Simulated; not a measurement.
## LiBO2: input, output and frames of a trajectory

The calculation used DFT PBE, scalar-relativistic, plane waves, PAW. Cutoff 420 eV, shifted (0.5, 0.5, 0.5 steps) 2×2×2 k-points, Fermi–Dirac smearing of 0.22 eV. The mesh is coarse. No spin polarisation.

16 atoms, starting at 1.10 times the perfect crystal's volume (space group I-42d, the cell as given, not relaxed at this level); Langevin thermostat at 2600 K (friction 0.02 fs⁻¹), fixed cell; 123 steps of 1.5 fs. The run is short and not equilibrated.

The run converged.

It took 2.7 min on 4 threads of Arm Neoverse N1 (shared host), peak memory 0.47 GiB.

Command:
```bash
dft run input.yaml --threads 4 --pin off --max-ram 5120MiB --backend cpu --events-out ev --progress --plain --runs-dir out
```

Input:
```yaml
crystal:
  lattice:
    - [0.0, 4.3118824188, 0.0]
    - [4.3118824188, 0.0, 0.0]
    - [0.0, 0.0, -6.7364481528]
  atoms:
    - { symbol: Li, position: [0.0, 0.5, 0.75] }
    - { symbol: Li, position: [0.5, 0.0, 0.25] }
    - { symbol: Li, position: [0.0, 0.0, 0.5] }
    - { symbol: Li, position: [0.5, 0.5, 0.0] }
    - { symbol: B, position: [0.5, 0.0, 0.75] }
    - { symbol: B, position: [0.0, 0.5, 0.25] }
    - { symbol: B, position: [0.0, 0.0, 0.0] }
    - { symbol: B, position: [0.5, 0.5, 0.5] }
    - { symbol: O, position: [0.3405922, 0.25, 0.625] }
    - { symbol: O, position: [0.8405922, 0.75, 0.125] }
    - { symbol: O, position: [0.75, 0.3405922, 0.375] }
    - { symbol: O, position: [0.25, 0.8405922, 0.875] }
    - { symbol: O, position: [0.75, 0.1594078, 0.875] }
    - { symbol: O, position: [0.25, 0.6594078, 0.375] }
    - { symbol: O, position: [0.1594078, 0.25, 0.125] }
    - { symbol: O, position: [0.6594078, 0.75, 0.625] }
basis:
  ecutwfc: 420
kpoints:
  mp_grid: { grid: [2, 2, 2], shift: [0.5, 0.5, 0.5] }
hamiltonian:
  xc: pbe
scf:
  occupations: { method: fermi_dirac, width: 0.2241 }
  lower_state_search: "off"
  convergence: { dr2_threshold: 1.0e-07 }
output:
  forces: true
  stress: true
md:
  timestep: 1.5
  n_steps: 123
  ensemble: nvt_langevin
  temperature: 2600.0
  initial_velocities: maxwell_boltzmann
  seed: 44392
  friction: 0.02
```

Output (its end):
```
...
md step   123: t =   184.50 fs T =  2073.6 K  F+E_penalty+E_count = -5995.36224772 eV  E_kin = 4.288530 eV  P_inst = 6.2402 GPa (8 SCF iters)
SCF converged after 8 iterations
Free energy (F): -5995.362248 eV
Harris-Foulkes:  -5995.362248 eV  (|F-HF|=1.01e-8)
Internal energy: -5995.362223 eV  (E = F + TS)
E sigma→0 (E₀):  -5995.362235 eV
Entropy (-TS):   -0.000025 eV (-0.002 meV/atom)
Fermi energy:    8.751666 eV
--- Per-component energies (eV) ---
  E_band       = -448.558478
  E_kinetic    = 1706.944300
  E_local      = -3579.303689  (includes V_loc(G=0)·N_el)
  E_nonlocal   = 297.534060
  E_hartree    = 1223.256621
  E_xc         = -765.766692
  E_vxc        = -966.780318  (∫ρ·V_xc dr)
  E_paw        = -1668.418057  (= ΣΔE_a)
  E_vpaw       = -353.484840  (= ΣTr[D̂ρ^β])
  E_aug_tail   = 0.020193  (compensation charges beyond the density's cutoff)
  E_ewald      = -3209.628958
  E_smearing   = -0.000025  (= −TS)
  E_closure    = -0.000000  (closes the sum)
  Σ components = -5995.362248   (vs F -5995.362248, Δ=0.00e0)
--- Forces (eV/Å), atoms counted from 1 ---
  atom   1  Li     0.23491906     1.64044529     1.14315128
  atom   2  Li     0.28347863     0.28663418    -0.56264921
  atom   3  Li     0.50612808     1.69438661     0.55267931
  atom   4  Li    -0.07879192    -1.40575128    -0.56981435
  atom   5  B      1.25824467    -2.33905746     4.29227016
  atom   6  B     -0.26005486     0.35977416    -2.32221342
  atom   7  B      0.81398631     1.39667690     0.97489952
  atom   8  B      0.70333053    -1.48889778    -2.61956411
  atom   9  O     -0.20081248     1.06380423    -0.67609740
  atom  10  O      4.60002117    -3.00786813     2.32146855
  atom  11  O      1.00060464    -0.11984763     1.01546361
  atom  12  O     -0.88135272    -0.10773047    -1.73404819
  atom  13  O      0.37553367     1.79266695    -3.35637872
  atom  14  O     -1.33987527    -0.61792949     3.22892344
  atom  15  O     -3.53748981    -0.21677800     0.26616110
  atom  16  O     -3.47788820     1.06955181    -1.95426108
  max |Σ_I F_I| component: 7.99e-5 eV/Å
--- Stress (GPa, compression-positive) ---
        5.386015      -2.177422      -0.743863
       -2.177408       1.282266      -4.662368
       -0.743834      -4.662365       1.080456
  P = ⅓ Tr σ = 2.5829 GPa (25.829 kbar)
--- MD trajectory: 123 steps, t = 0.0 → 184.5 fs ---
  final state: T = 2073.6 K   F+E_penalty+E_count = -5995.36224772 eV   E_kin = 4.288530 eV
```

Frames along the run (Å, eV/Å; dE is the potential energy from the first frame):

```xyz
16
Lattice="0.000 4.312 0.000 4.312 0.000 0.000 0.000 0.000 -6.736" Properties=species:S:1:pos:R:3:forces:R:3 pbc="T T T" time_fs=0.00 dE_eV=0.0000 T_K=2438
Li    2.156    0.000   -5.052    0.000    0.000    0.000
Li    0.000    2.156   -1.684    0.000    0.000    0.000
Li    0.000    0.000   -3.368    0.000    0.000    0.000
Li    2.156    2.156    0.000    0.000    0.000    0.000
B     0.000    2.156   -5.052    0.000    0.000    0.000
B     2.156    0.000   -1.684    0.000    0.000    0.000
B     0.000    0.000    0.000    0.000    0.000    0.000
B     2.156    2.156   -3.368    0.000    0.000    0.000
O     1.078    1.469   -4.210    0.000    0.676    0.000
O     3.234    3.625   -0.842    0.000    0.676    0.000
O     1.469    3.234   -2.526    0.676    0.000    0.000
O     3.625    1.078   -5.894    0.676    0.000    0.000
O     0.687    3.234   -5.894   -0.676    0.000    0.000
O     2.843    1.078   -2.526   -0.676    0.000    0.000
O     1.078    0.687   -0.842    0.000   -0.676    0.000
O     3.234    2.843   -4.210    0.000   -0.676    0.000
16
Lattice="0.000 4.312 0.000 4.312 0.000 0.000 0.000 0.000 -6.736" Properties=species:S:1:pos:R:3:forces:R:3 pbc="T T T" time_fs=13.50 dE_eV=3.2769 T_K=1554
Li    2.018   -0.128   -4.959    0.453    0.600   -0.381
Li   -0.161    2.517   -1.678    0.848   -1.798   -0.677
Li   -0.146    0.237   -3.456    0.930   -0.573   -0.314
Li    2.199    2.205    0.051   -1.204   -1.692    0.610
B    -0.088    2.095   -5.017    0.393   -0.452   -1.906
B     2.295   -0.002   -1.739   -3.814   -2.066    2.582
B     0.033   -0.099   -0.021   -1.742    2.470    0.346
B     2.010    2.293   -3.465    1.803   -1.160    0.096
O     1.194    1.546   -4.323   -2.397   -0.836   -0.309
O     2.996    3.422   -0.755    2.445    3.934   -0.494
O     1.441    3.158   -2.542    0.420    0.927   -0.990
O     3.492    1.004   -5.847    2.219    0.420    0.032
O     0.511    3.290   -5.774    1.525   -0.580   -1.598
O     2.892    0.909   -2.467    0.745    2.324   -1.550
O     0.970    0.751   -0.992   -0.563   -2.781    1.987
O     3.267    2.723   -4.208   -2.063    1.262    2.566
16
Lattice="0.000 4.312 0.000 4.312 0.000 0.000 0.000 0.000 -6.736" Properties=species:S:1:pos:R:3:forces:R:3 pbc="T T T" time_fs=28.50 dE_eV=3.2952 T_K=1955
Li    1.897   -0.061   -4.790    0.753   -0.450   -0.597
Li   -0.018    2.523   -1.677   -1.400   -1.258    0.231
Li   -0.081    0.422   -3.487   -0.926   -1.324    1.087
Li    1.955    1.808    0.046    0.121    0.732   -0.079
B    -0.180    2.064   -5.072   -0.678    1.490   -0.976
B     2.005   -0.147   -1.540    1.225    2.288   -1.676
B    -0.216   -0.039   -0.067    0.012   -0.314    2.133
B     1.875    2.220   -3.436    1.980   -1.001    1.381
O     0.981    1.507   -4.393    0.368    0.401    1.639
O     2.893    3.483   -0.610    1.180    0.803   -0.587
O     1.387    3.195   -2.520   -1.274    0.322   -0.319
O     3.454    0.964   -5.883    0.320    1.914    1.253
O     0.564    3.298   -5.864   -2.162   -1.556   -0.043
O     2.887    0.981   -2.327   -3.603   -1.373    0.294
O     0.775    0.651   -0.920    0.931   -1.611   -0.087
O     3.054    2.670   -3.975    3.155    0.937   -3.654
16
Lattice="0.000 4.312 0.000 4.312 0.000 0.000 0.000 0.000 -6.736" Properties=species:S:1:pos:R:3:forces:R:3 pbc="T T T" time_fs=42.00 dE_eV=3.5403 T_K=1741
Li    1.912   -0.183   -4.852    0.005    0.049    0.013
Li    0.028    2.298   -1.652   -1.027   -0.060    0.262
Li   -0.093    0.251   -3.286   -0.797   -0.330   -0.062
Li    1.753    1.586    0.163    0.604    1.335    0.574
B    -0.267    2.373   -5.126    1.106   -3.834    2.000
B     1.841   -0.037   -1.579    1.836   -0.997   -0.692
B    -0.316    0.029    0.031    0.195   -0.960    0.282
B     1.976    2.068   -3.300    0.111    1.955   -0.718
O     0.739    1.526   -4.357    4.838   -0.730    3.323
O     2.854    3.543   -0.563    0.243    1.631   -1.450
O     1.211    3.409   -2.652    1.955   -2.497    0.697
O     3.467    1.126   -5.833   -1.321   -0.791   -1.334
O     0.567    3.176   -5.933   -2.473    2.435   -0.459
O     2.672    1.079   -2.254   -2.235    0.982   -1.904
O     0.738    0.533   -0.907   -1.420    1.509    0.719
O     3.142    2.801   -4.005   -1.620    0.303   -1.253
16
Lattice="0.000 4.312 0.000 4.312 0.000 0.000 0.000 0.000 -6.736" Properties=species:S:1:pos:R:3:forces:R:3 pbc="T T T" time_fs=57.00 dE_eV=3.0401 T_K=2338
Li    1.702   -0.063   -4.790    0.358   -0.094    0.137
Li   -0.274    2.113   -1.591   -0.267   -0.031    0.172
Li   -0.491   -0.115   -3.075    0.681    1.065    0.174
Li    1.563    1.550    0.250    0.849    1.615    0.623
B    -0.281    2.281   -5.060   -0.684   -0.889    0.868
B     1.795    0.027   -1.606    0.144   -0.173   -0.106
B    -0.314   -0.069    0.053   -3.968    1.757   -1.024
B     1.987    2.319   -3.276   -1.785   -1.893   -1.266
O     0.984    1.553   -4.114   -2.688    1.421   -3.137
O     2.833    3.733   -0.701   -0.653   -0.160   -1.368
O     1.247    3.358   -2.600   -0.184    0.548    1.202
O     3.279    1.302   -5.852    1.659   -1.777    0.372
O     0.292    3.297   -5.975    1.886   -3.358    4.214
O     2.317    1.190   -2.428    3.159   -0.585    2.360
O     0.639    0.461   -0.756    1.980    3.272   -3.530
O     3.100    2.949   -4.091   -0.488   -0.716    0.312
16
Lattice="0.000 4.312 0.000 4.312 0.000 0.000 0.000 0.000 -6.736" Properties=species:S:1:pos:R:3:forces:R:3 pbc="T T T" time_fs=70.50 dE_eV=4.5108 T_K=2008
Li    1.556    0.122   -4.710    0.523   -1.655   -1.128
Li   -0.605    1.875   -1.554    1.484    1.482    0.757
Li   -0.765   -0.149   -3.115    1.422    0.734    0.781
Li    1.350    1.891    0.392    0.701    0.752   -0.249
B    -0.463    2.198   -5.049    1.114    2.623   -0.845
B     1.761    0.214   -1.744   -1.043   -1.053    1.220
B    -0.510    0.097   -0.112    2.548   -0.294    1.906
B     1.806    2.447   -3.443    0.301   -2.858    4.087
O     0.989    1.535   -4.093   -4.638    2.097   -3.044
O     2.804    3.974   -0.940    2.336   -2.446    1.283
O     1.172    3.255   -2.334   -0.220    1.459   -3.899
O     3.320    1.253   -5.903   -0.989   -1.493   -0.527
O     0.109    3.377   -5.824    1.332   -0.485   -0.638
O     2.418    1.274   -2.422    0.463   -0.354   -2.247
O     0.763    0.675   -0.836   -3.308    1.351    1.286
O     2.968    2.915   -4.181   -2.026    0.140    1.256
16
Lattice="0.000 4.312 0.000 4.312 0.000 0.000 0.000 0.000 -6.736" Properties=species:S:1:pos:R:3:forces:R:3 pbc="T T T" time_fs=85.50 dE_eV=4.0148 T_K=2059
Li    1.469   -0.063   -4.930    1.024    1.519    1.168
Li   -0.481    2.061   -1.378   -0.265    1.301   -0.714
Li   -0.727   -0.036   -3.163    1.239   -0.402    0.064
Li    1.212    2.511    0.380    2.917   -2.691   -1.459
B    -0.602    2.498   -5.113   -0.853   -3.372    3.551
B     1.742    0.168   -1.698    0.450   -1.428    1.023
B    -0.415    0.255    0.025   -0.715    0.159   -1.038
B     1.765    2.043   -3.290   -2.134    5.493   -3.244
O     0.658    1.697   -4.263    0.325   -1.215    1.216
O     2.998    3.912   -1.050   -0.242   -0.102    2.562
O     1.044    3.375   -2.383    0.502    0.629    0.001
O     3.155    1.242   -5.854    0.854    1.597   -1.085
O     0.144    3.522   -5.724   -2.756    1.541   -1.700
O     2.586    1.314   -2.527   -2.393   -2.800    1.316
O     0.768    0.892   -0.772   -0.083   -0.531    1.027
O     2.653    2.961   -4.118    2.130    0.301   -2.688
16
Lattice="0.000 4.312 0.000 4.312 0.000 0.000 0.000 0.000 -6.736" Properties=species:S:1:pos:R:3:forces:R:3 pbc="T T T" time_fs=99.00 dE_eV=3.0229 T_K=1920
Li    1.472    0.000   -4.820    0.312    1.717    0.025
Li   -0.356    2.574   -1.351    0.626   -1.454   -0.409
Li   -0.464    0.269   -3.149   -0.075   -0.310   -0.112
Li    1.679    2.495    0.278   -0.060   -0.452   -0.234
B    -0.536    2.388   -4.962   -2.974    2.845   -2.459
B     1.803    0.059   -1.721    0.112    2.380    0.363
B    -0.416    0.364    0.161    0.335    1.207   -2.461
B     1.568    2.253   -3.495    1.962    1.678    2.069
O     0.544    1.804   -4.410    1.995   -1.697    3.312
O     3.048    3.966   -0.993   -3.125    0.319    0.799
O     1.006    3.454   -2.539   -0.262   -1.476    0.806
O     3.195    1.478   -5.928   -1.033    0.266   -0.170
O     0.068    3.752   -5.672    0.129   -3.478    0.869
O     2.322    1.158   -2.661   -1.651    1.893   -0.849
O     0.729    0.937   -0.622    0.960   -0.259   -1.287
O     2.549    3.123   -4.215    2.748   -3.181   -0.261
16
Lattice="0.000 4.312 0.000 4.312 0.000 0.000 0.000 0.000 -6.736" Properties=species:S:1:pos:R:3:forces:R:3 pbc="T T T" time_fs=114.00 dE_eV=3.0156 T_K=1734
Li    1.584    0.467   -4.514    0.722   -0.984   -0.935
Li   -0.011    2.689   -1.413   -0.946   -0.372    0.808
Li   -0.266    0.443   -3.046   -1.053    0.585   -0.360
Li    1.982    2.317    0.004   -1.145    0.701   -0.137
B    -0.573    2.570   -5.058    1.382   -0.801    0.419
B     1.828    0.241   -1.791   -0.980    0.282    2.049
B    -0.343    0.474    0.106   -1.453   -2.386    1.010
B     1.552    2.568   -3.479    1.198   -2.538   -1.035
O     0.591    1.873   -4.248   -3.178    0.106   -0.821
O     2.859    4.107   -0.883   -0.517   -1.726   -1.343
O     0.959    3.498   -2.662    0.711    1.728    2.950
O     3.303    1.528   -5.997   -1.353    0.137    1.584
O     0.094    3.620   -5.711    0.946    2.316   -1.835
O     2.064    1.239   -2.689    2.579    1.732   -0.164
O     0.671    0.934   -0.662    2.721    0.958   -3.032
O     2.635    3.110   -4.275    0.364    0.262    0.843
16
Lattice="0.000 4.312 0.000 4.312 0.000 0.000 0.000 0.000 -6.736" Properties=species:S:1:pos:R:3:forces:R:3 pbc="T T T" time_fs=127.50 dE_eV=2.1694 T_K=2598
Li    1.679    0.634   -4.599    0.587   -1.065   -0.672
Li   -0.036    2.683   -1.337   -1.285    0.533   -0.152
Li   -0.345    0.643   -3.120   -0.658   -0.458    0.340
Li    1.954    2.379   -0.104    0.111    0.634    0.300
B    -0.428    2.600   -4.984   -1.608    0.876   -2.917
B     1.592    0.457   -1.614    4.382   -2.548   -3.588
B    -0.378    0.358    0.085   -0.790    0.439   -0.530
B     1.681    2.575   -3.461   -0.168    0.906    2.243
O     0.476    1.996   -4.210    4.259   -1.502    3.110
O     2.848    4.033   -0.864   -0.083    1.187    0.795
O     1.021    3.601   -2.477    0.438    1.477   -0.672
O     3.372    1.481   -5.884   -1.519   -0.299   -0.664
O     0.359    3.648   -5.885   -1.405    0.308   -0.253
O     2.255    1.542   -2.591    0.511   -1.772   -0.086
O     0.649    1.091   -0.940   -2.211    0.271    3.054
O     2.739    3.176   -4.269   -0.563    1.015   -0.309
16
Lattice="0.000 4.312 0.000 4.312 0.000 0.000 0.000 0.000 -6.736" Properties=species:S:1:pos:R:3:forces:R:3 pbc="T T T" time_fs=142.50 dE_eV=4.3206 T_K=1461
Li    1.610    0.667   -4.733    0.348   -0.238   -0.826
Li   -0.550    2.716   -1.295    1.009   -0.687   -0.733
Li   -0.424    0.757   -3.074    0.129   -0.353   -0.056
Li    1.902    2.569   -0.013   -0.662   -0.214    0.238
B    -0.411    2.531   -5.100    0.144   -0.673    1.538
B     1.723    0.575   -1.696   -1.092    0.311    2.006
B    -0.400    0.263   -0.073    1.675    3.343    0.193
B     1.769    2.887   -3.168    1.413   -3.184   -4.144
O     0.476    2.101   -4.054    0.690    0.220   -0.716
O     2.733    4.096   -0.755    0.829    0.934   -0.626
O     1.167    3.686   -2.302   -2.009    3.237   -0.202
O     3.313    1.402   -5.864   -0.346    2.312    0.933
O     0.626    3.748   -6.232   -4.627   -1.876    2.441
O     2.438    1.742   -2.480   -1.186   -2.231    0.940
O     0.430    1.156   -0.982    2.687    0.113   -1.565
O     2.642    3.460   -4.273    0.996   -1.014    0.578
16
Lattice="0.000 4.312 0.000 4.312 0.000 0.000 0.000 0.000 -6.736" Properties=species:S:1:pos:R:3:forces:R:3 pbc="T T T" time_fs=156.00 dE_eV=4.4751 T_K=2049
Li    1.318    0.654   -4.738    0.731   -0.915   -0.381
Li   -0.797    2.767   -1.347    1.491    0.243    0.023
Li   -0.408    0.615   -3.024   -0.167    0.156    0.116
Li    1.816    2.652    0.201   -0.020    0.300   -0.279
B    -0.383    2.557   -5.065    0.687    3.225    1.777
B     1.768    0.614   -1.549   -3.583    1.544   -3.035
B    -0.237    0.601   -0.119   -0.957   -0.803    0.847
B     1.870    2.831   -3.217   -2.482    1.361    0.803
O     0.471    2.167   -4.044    1.090   -0.314    0.058
O     2.590    4.266   -0.764    5.789   -0.399    3.403
O     1.125    3.892   -2.353   -0.725   -1.083   -2.462
O     3.380    1.672   -5.863   -1.648   -2.409   -1.944
O     0.490    3.763   -6.275   -3.400    1.876    1.962
O     2.397    1.725   -2.313    0.661    1.465   -2.788
O     0.519    1.430   -1.012    0.319   -2.051    1.352
O     2.558    3.567   -4.261    2.212   -2.196    0.549
16
Lattice="0.000 4.312 0.000 4.312 0.000 0.000 0.000 0.000 -6.736" Properties=species:S:1:pos:R:3:forces:R:3 pbc="T T T" time_fs=171.00 dE_eV=4.1209 T_K=2548
Li    1.167    0.631   -4.830    0.476   -0.345    0.130
Li   -0.911    2.787   -1.277    0.948    0.670    0.180
Li   -0.517    0.362   -2.969   -2.857    1.571   -0.206
Li    1.711    2.719    0.405   -1.045    0.808   -0.634
B    -0.604    2.913   -4.988    2.438   -0.825   -1.308
B     1.523    0.867   -1.597    2.298   -1.288   -1.137
B    -0.494    0.837   -0.026    0.002   -1.064   -1.340
B     1.659    2.841   -3.316    0.622    1.233    2.201
O     0.654    2.352   -4.119   -1.919   -1.489   -3.011
O     2.701    4.483   -0.666   -3.863    0.667   -3.026
O     0.908    4.099   -2.613    4.011   -1.239    1.616
O     3.314    1.889   -5.960   -1.529    0.772    3.042
O     0.057    3.936   -6.290    2.979   -0.377    5.117
O     2.384    1.769   -2.393   -1.515    1.721   -1.896
O     0.556    1.633   -0.939   -0.894   -1.690    1.266
O     2.783    3.464   -4.100   -0.149    0.875   -0.994
16
Lattice="0.000 4.312 0.000 4.312 0.000 0.000 0.000 0.000 -6.736" Properties=species:S:1:pos:R:3:forces:R:3 pbc="T T T" time_fs=184.50 dE_eV=4.4638 T_K=2074
Li    1.180    0.324   -4.733    0.235    1.640    1.143
Li   -0.842    2.785   -1.266    0.283    0.287   -0.563
Li   -0.846    0.402   -3.010    0.506    1.694    0.553
Li    1.511    3.215    0.400   -0.079   -1.406   -0.570
B    -0.654    3.036   -5.209    1.258   -2.339    4.292
B     1.517    1.009   -1.695   -0.260    0.360   -2.322
B    -0.741    0.834   -0.025    0.814    1.397    0.975
B     1.553    2.999   -3.273    0.703   -1.489   -2.620
O     0.805    2.357   -4.362   -0.201    1.064   -0.676
O     2.460    4.682   -0.898    4.600   -3.008    2.321
O     0.904    4.182   -2.681    1.001   -0.120    1.015
O     3.125    1.908   -5.873   -0.881   -0.108   -1.734
O    -0.095    4.073   -5.947    0.376    1.793   -3.356
O     2.298    1.942   -2.623   -1.340   -0.618    3.229
O     0.633    1.655   -0.824   -3.537   -0.217    0.266
O     3.068    3.483   -4.018   -3.478    1.070   -1.954
```